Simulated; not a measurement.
# Mg2Ge: the effect of functional

Crystal: Mg2Ge.

```xyz
3
Lattice="0.0000 3.1890 3.1890 3.1890 0.0000 3.1890 3.1890 3.1890 0.0000" Properties=species:S:1:pos:R:3 pbc="T T T"
Ge    0.0000    0.0000    0.0000
Mg    4.7835    4.7835    4.7835
Mg    1.5945    1.5945    1.5945
```

Alike in all runs:

- Program: an electronic-structure code
- Task: band structure
- Potentials or basis: all-electron LAPW, scalar-relativistic
- Cutoff: 178 eV (chosen from the basis error)
- Basis error allowed: 0.002 eV/atom
- k mesh: 7 × 7 × 7
- Occupations: fermi-dirac, width 0.05 eV
- Spin: no spin polarisation

| functional | gap on the mesh (eV) | pressure (GPa) |
| --- | --- | --- |
| LDA | 0.27 | -2.2 |
| PBEsol | 0.22 | -0.4 |
| r2SCAN | ? | ? |

Task: What does the run with functional r2SCAN give?

Result: gap on the mesh 0.58 eV; pressure -0.3 GPa.

Caveats: the mesh misses the band edges, which the band path finds closer together.

Runs at the PBE level aren't shown here.

Wall time of the runs with 3 atoms in the input: PBEsol band structure, 5.5 s; LDA band structure, 5.8 s; r2SCAN band structure, 6.1 s. They ran on 2 threads of AMD EPYC 7R43 (Zen 3). This isn't a like-for-like benchmark. The hosts were shared, so the times are rough. The program was a development build.
